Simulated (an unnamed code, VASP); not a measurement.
**NiO: VASP beside the unnamed code**

Contents of INCAR:

```
PREC     = Accurate       # precision mode
ENCUT    = 520            # plane-wave cutoff, eV
EDIFF    = 1E-6           # SCF threshold, eV
ISMEAR   = 0              # smearing method
SIGMA    = 0.05           # smearing width, eV
LREAL    = F              # projectors in reciprocal space
LASPH    = T              # aspherical terms in the spheres
NELM     = 80             # most SCF steps
ALGO     = Normal         # electronic algorithm
ISIF     = 2              # what is computed and relaxed
LWAVE    = F              # write WAVECAR
LCHARG   = F              # write CHGCAR
GGA      = PE             # functional
NBANDS   = 15             # bands
```

KPOINTS

```
regular mesh
0
Gamma
  14 14 14
```

Contents of POSCAR:

```
NiO
1.0
    0.0000000000      2.0934029142      2.0934029142
    2.0934029142      0.0000000000      2.0934029142
    2.0934029142      2.0934029142      0.0000000000
Ni O
1 1
Direct
    0.0000000000      0.0000000000      0.0000000000
    0.5000000000      0.5000000000      0.5000000000
```

Input for the unnamed code:

```yaml
crystal:
  lattice:
    - [0.0, 2.0934029142, 2.0934029142]
    - [2.0934029142, 0.0, 2.0934029142]
    - [2.0934029142, 2.0934029142, 0.0]
  atoms:
    - { symbol: Ni, position: [0.0, 0.0, 0.0] }
    - { symbol: O, position: [0.5, 0.5, 0.5] }
basis:
  ecutwfc: 420
  ecutrho_ratio: 4
kpoints:
  mp_grid: { grid: [14, 14, 14] }
hamiltonian:
  xc: pbe
scf:
  occupations: { method: gaussian, width: 0.05 }
output:
  forces: true
  stress: true
  eigenvalues: true
```

Alike in both runs: task single point; functional PBE; k mesh 14 × 14 × 14; occupations gaussian, width 0.05 eV; no spin polarisation.

|  | VASP | unnamed code |
| --- | --- | --- |
| version | VASP 6.6.1 | unnamed code |
| potentials or method | VASP PAW PBE potentials, release 64 (Ni, O) | scalar-relativistic, plane waves, PAW |
| plane-wave cutoff (eV) | 520 | 420 |
| valence electrons in the cell | 16 | 24 |

```csv
,VASP,unnamed code,unnamed code less VASP
gap on the k mesh at the Fermi level (eV),none,none,-
pressure (GPa),-3.7,-3.9,-0.21
```

A gap of «none» marks a metal or a gap that the smearing closes. The two sets of potentials don't hold the same shells in valence.

Caveats: the run has no spin polarisation; semilocal functionals often make such compounds metallic where correlation or magnetic order opens a gap, which also shifts bond lengths. Spin polarisation is off, so any magnetic state and its effect on volume and gap are missing.

Cost of the runs:

- unnamed code: 1.5 s of wall time on 1 thread of an Intel Xeon 6975P-C (Granite Rapids), started by `dft run input.yaml --threads 1 --pin off --max-ram 2560MiB --backend cpu --events-out ev --progress --plain --runs-dir out`.

Each run was timed once on a host shared with other jobs, which can slow it. A run may also have computed things that aren't shown. The unnamed code was a development build.
